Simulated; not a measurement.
Runs of the program on CdO. It takes space group P6_3mc (No. 186, hexagonal). Conventional cell: a = 3.644 Å, b = 3.644 Å, c = 5.728 Å, α = 90.00°, β = 90.00°, γ = 120.00°. Around Cd (site symmetry 3m) lie 4 O at 2.20 to 2.22 Å. Around O (site symmetry 3m) lie 4 Cd at 2.20 to 2.22 Å. Measurements of this composition are mostly on another form, of space group No. 225.

```csv
task,level,cell,k mesh,cutoff (eV),points for each segment of the path,gap on the mesh (eV),pressure (GPa),largest force (eV/Å)
single point,PBE,as given,8 × 8 × 5,350,-,none,(b),0.01
band structure,r2SCAN,as given,8 × 8 × 5,500,14,0.17,(a),0.01
relaxation of cell and atoms,PBEsol,relaxed,8 × 8 × 5,420,-,none,0.0,-
single point,PBE,as given,12 × 12 × 7,420,-,none,2.5,0.01
band structure,RPBE,as given,8 × 8 × 5,420,14,none,6.0,0.01
```

Alike in all rows: potentials or basis built-in PAW; no spin polarisation; smearing fermi-dirac 0.05 eV.

Fill in the values left out.

(a) -1.2; (b) 2.6.

Caveats: the PAW data sets come from PBE, with cores solved anew for the run's functional, which leaves a small shift of forces and pressure (some runs); the pressure holds a Pulay correction of +4.0 GPa for the finite cutoff (some runs); the cutoff lies under the one recommended for these potentials (some runs); the plane-wave basis is chosen anew once the cell has moved, so the energies of steps on either side of that aren't comparable (some runs).

A k mesh can miss the band edges, and the runs leave out spin-orbit coupling on Cd.

A gap of «none» marks a metal or a gap under the smearing width.

Wall times with 4 atoms in the input: PBE single point (2 runs), 1.9 to 5.6 s each; RPBE band structure, 11 s; PBEsol cell relaxation, 22 s; r2SCAN band structure, 28 s. They ran on 2 threads of Arm Neoverse V1. Launch command: `dft run input.yaml --threads 2 --pin off --max-ram 5632MiB --backend cpu --events-out ev --progress --plain --runs-dir out`. This isn't a like-for-like benchmark. The hosts were shared with other jobs. The program was a development build.
